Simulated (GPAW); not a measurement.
Runs of GPAW 26.7.0 on CrAg2O2. All rows change the cell; the cell of one of them follows. The cell holds a slab with vacuum, 5 atoms: a = 2.985 Å, b = 2.985 Å, c = 21.170 Å, α = 90.00°, β = 90.00°, γ = 120.00°. 

| task | level | potentials or basis | U | dipole layer | bias | tip height | symmetry | data set | gap on the mesh (eV) | moment (μB) | largest force (eV/Å) | work function (eV) |
| --- | --- | --- | --- | --- | --- | --- | --- | --- | --- | --- | --- | --- |
| stm | vdW-DF-cx | GPAW PAW data sets (gpaw-data 1.2.1), pw | - | no | 0.5 | 3 | point_group=False | - | none | 2.56 | (c) | 5.22 |
| electron localisation function | PBE | GPAW PAW data sets (gpaw-data 1.2.1), other valence, pw | - | yes | - | - | - | Ag 11, Cr 14 | none | 2.55 | 2.17 | - |
| single point | LDA+U | the program's PAW data sets (release 1.2.1) made for this functional, newer versions, pw | Ag d U = 1 eV, Cr d U = 5 eV | no | - | - | - | Cr v3 | none | (a) | (b) | 5.35 |
| single point | PBE | GPAW PAW data sets (gpaw-data 1.2.1), pw | - | yes | - | - | - | - | none | 2.56 | 1.66 | 5.08 |

Alike in all rows: spin collinear, ferromagnetic start; cell the (0 0 1) slab of CrAgO2, cut from the database cell, not relaxed; k mesh 10 × 10 × 1; cutoff (eV) 600; smearing fermi-dirac 0.05 eV.

Question: Fill in the values left out.

Answer: (a) 2.81; (b) 0.98; (c) 1.69.

Caveats: these data sets are soft for forces on short bonds; semilocal functionals often make such compounds metallic where correlation or magnetic order opens a gap, which also shifts bond lengths (some runs); there is no dipole correction (some runs); only a ferromagnetic start was run, and an antiferromagnetic order may lie lower in energy (some runs); the PAW data sets were made with another functional, which shifts forces and pressure a little (some runs).

A k mesh can miss the band edges, and the runs leave out spin-orbit coupling on Ag.

A gap of «none» marks a metal or a gap under the smearing width.

The runs don't all hold the same shells in valence.

Timing: 4 timed runs behind this (inputs of 5 atoms) needed 2.6 to 18 min of wall time each, on one thread of various Arm Neoverse and Intel Xeon processors. For example: PBE single point, 2.6 min; LDA+U single point, 2.8 min. Each time covers all that its run computed. The hosts were shared with other jobs.
